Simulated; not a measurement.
Input and command of a calculation (plane waves; scalar-relativistic PAW potentials unless the input names others):

```yaml
crystal:
  lattice:
    - [0.0, 2.2600851048, 2.2600851048]
    - [2.2600851048, 0.0, 2.2600851048]
    - [2.2600851048, 2.2600851048, 0.0]
  atoms:
    - { symbol: B, position: [0.0, 0.0, 0.0] }
    - { symbol: P, position: [0.25, 0.25, 0.25] }
basis:
  ecutwfc: 420
kpoints:
  mp_grid: { grid: [10, 10, 10] }
hamiltonian:
  xc: pbesol
scf:
  occupations: { method: gaussian, width: 0.02 }
  mixing: { algorithm: broyden, beta: 1.0, ndim: 1, preconditioner: none }
  max_iter: 60
output:
  forces: true
  eigenvalues: true
  stress: true
```

```bash
dft run input.yaml --threads 1 --pin off --max-ram 2560MiB --backend cpu --events-out ev --progress --plain --runs-dir out
```

Abridged log:
```
Pseudopotentials: kind: paw
Pseudopotential: B, paw, valence charge 3, recommended cutoff 420 eV (normal)
Pseudopotential: P, paw, valence charge 5, recommended cutoff 420 eV (normal)
Functional definition: PBEsol
Crystal: 2 atoms, lattice volume = 23.089 Å³
Basis set: ecut = 420 eV, 459 PW (Γ), exchange–correlation on 48×48×48 points (8 copies of the dense FFT grid, shifted against one another)
Bands: 8, of which v1, the nominal top of the filled ones, is band 4 counted from 1 (3 counted from 0)
Symmetry: 24 space group operations
Space group: F-43m (ITA 216), of the structure as read, at distance tolerance 2.8e-5 Å
k-points: 47 of 1000 (time reversal used)
Initial density: superposition of atomic densities (neutral atoms: chi_scale 0, normalization atom), corrected by the library's trained network
Initial wavefunctions: pseudopotential atomic-orbital guess
Functional: x = pbesol(κ = 0.804, μ = 0.12345679), c = pbesol(β = 0.046)
SCF iter   1: F=—  HF=-893.590658 eV  |F-HF|=—  |Δ(HF+E_count)|=         —  Δρ=4.60e-3  dr2=5.97e-3  ethr=1.77e-3  ⟨swp⟩=6.1  Hψ=3496  notcnv=0
SCF iter   2: F=—  HF=-893.591080 eV  |F-HF|=—  |Δ(HF+E_count)|=   4.22e-4  Δρ=4.34e-3  dr2=5.74e-3  ethr=7.46e-5  ⟨swp⟩=2.8  Hψ=1120  notcnv=0  κ⁻¹=1.0e0(r=1)
SCF iter   3: F=—  HF=-893.589152 eV  |F-HF|=—  |Δ(HF+E_count)|=   1.93e-3  Δρ=7.28e-4  dr2=1.44e-4  ethr=7.17e-5  ⟨swp⟩=2.5  Hψ=728  notcnv=0  κ⁻¹=1.0e0(r=1)
SCF iter   4: F=—  HF=-893.589106 eV  |F-HF|=—  |Δ(HF+E_count)|=   4.60e-5  Δρ=1.90e-4  dr2=1.02e-5  ethr=1.80e-6  ⟨swp⟩=2.0  Hψ=547  notcnv=0  κ⁻¹=1.0e0(r=1)
SCF iter   5: F=—  HF=-893.589103 eV  |F-HF|=—  |Δ(HF+E_count)|=   3.32e-6  Δρ=4.65e-5  dr2=6.57e-7  ethr=1.28e-7  ⟨swp⟩=2.4  Hψ=569  notcnv=0  κ⁻¹=1.0e0(r=1)
SCF iter   6: F=—  HF=-893.589103 eV  |F-HF|=—  |Δ(HF+E_count)|=   9.04e-8  Δρ=5.53e-5  dr2=9.38e-7  ethr=1.25e-9  ⟨swp⟩=7.0  Hψ=2216  notcnv=0  κ⁻¹=1.0e0(r=1)
SCF iter   7: F=-893.589103 eV  HF=-893.589103 eV  |F-HF|=3.15e-9  |Δ(HF+E_count)|=   3.22e-7  Δρ=3.84e-6  dr2=4.26e-9  ethr=1.25e-9  ⟨swp⟩=3.0  Hψ=1448  notcnv=0
SCF 1 converged in 7 iterations: F = -893.589103 eV  dr2 = 4.26e-9
SCF converged after 7 iterations
Stability not checked: this state was not tested for a lower state beside it, because the mixer in use, unlike msr1, does not test its closes by its own steps (another_mixer; see scf.mixing.algorithm and scf.lower_state_search)
Free energy (F): -893.589103 eV
Harris-Foulkes:  -893.589103 eV  (|F-HF|=3.15e-9)
Internal energy: -893.589103 eV  (E = F + TS)
E sigma→0 (E₀):  -893.589103 eV
Fermi energy:    9.945041 eV
--- Forces (eV/Å), atoms counted from 1 ---
  atom   1  B      0.00000000     0.00000000     0.00000000
  atom   2  P      0.00000000     0.00000000     0.00000000
--- Stress (GPa, compression-positive) ---
       -0.000434       0.000000       0.000000
        0.000000      -0.000434       0.000000
        0.000000       0.000000      -0.000434
  P = ⅓ Tr σ = -0.0004 GPa (-0.004 kbar)
```

One setting here is unusual or wrong in general: mixing far too strong (scf.mixing: not typed → {"algorithm": "broyden", "beta": 1.0, "ndim": 1, "preconditioner": "none"}). For this cell it did little harm to the result: the run converged in 7 SCF iterations with an energy at zero smearing within 0.01 meV/atom of the reference's, pressure 0.00 GPa, largest force 0.000 eV/Å, gap on the mesh 1.12 eV. A reference run on usual settings, whose relaxation ended at this geometry, converged, and the end of its own relaxation has pressure 0.00 GPa, largest force 0.000 eV/Å, gap on the mesh 1.12 eV.

Time: 1.2 s on 1 thread of Intel(R) Xeon(R) Platinum 8488C (Sapphire Rapids), on a shared host, peak memory 0.32 GiB.